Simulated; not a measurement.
## One relaxed cell of TeI at several levels

A database entry relaxed whole under r2SCAN at zero pressure (C2/m, No. 12):

```
Te I
1.0
     8.07550   -2.12076   -0.12909
     8.07550    2.12076   -0.12909
    -7.93022    0.00000    9.84048
Te I
4 4
Direct
  0.91474 0.91474 0.15478
  0.08526 0.08526 0.84522
  0.30127 0.30127 0.17933
  0.69873 0.69873 0.82067
  0.66517 0.66517 0.18957
  0.33483 0.33483 0.81043
  0.09892 0.09892 0.43011
  0.90108 0.90108 0.56989
```

Its volume is 41.59 Å³ an atom, +9.5 % against the entry's 37.97, a cell as deposited in COD (1976).

Single points on this cell with plane-wave PAW DFT (r2SCAN 500 eV, hybrids 420 eV; fermi-dirac occupations of width 0.020 eV; no moments): r2SCAN on a 6×6×4 Γ-centred mesh; r2SCAN with spin-orbit coupling on a 2×2×2 Γ-centred mesh.

Task: How do gap, pressure and charges move from level to level?

Result: The runs give:

```
                          level  gap (eV), or kind  pressure (GPa)  Bader charge of Te (e)  Bader charge of I (e)
                         r2SCAN               1.00             0.0                   +0.26                  -0.26
r2SCAN with spin-orbit coupling               0.87             0.6                   +0.25                  -0.25
```

Under r2SCAN the gap is 1.00 eV, over mesh and band path. Spin-orbit coupling moves the r2SCAN gap by -0.13 eV.

Caveats: the relaxation kept the start's symmetry; no dispersion correction, so weakly bound layers or chains stand too far apart and gaps read wide; pressure is positive in compression.

Cost: 3 timed runs behind this (inputs of 8 atoms) took 2.5 to 8.8 min of wall time each, on 2 threads of Intel Xeon Platinum 8488C (Sapphire Rapids). Launch command: `dft run input.yaml --threads 2 --pin off --max-ram 5632MiB --backend cpu --events-out ev --progress --plain --runs-dir out`. The hosts were shared, and the program was a development build.
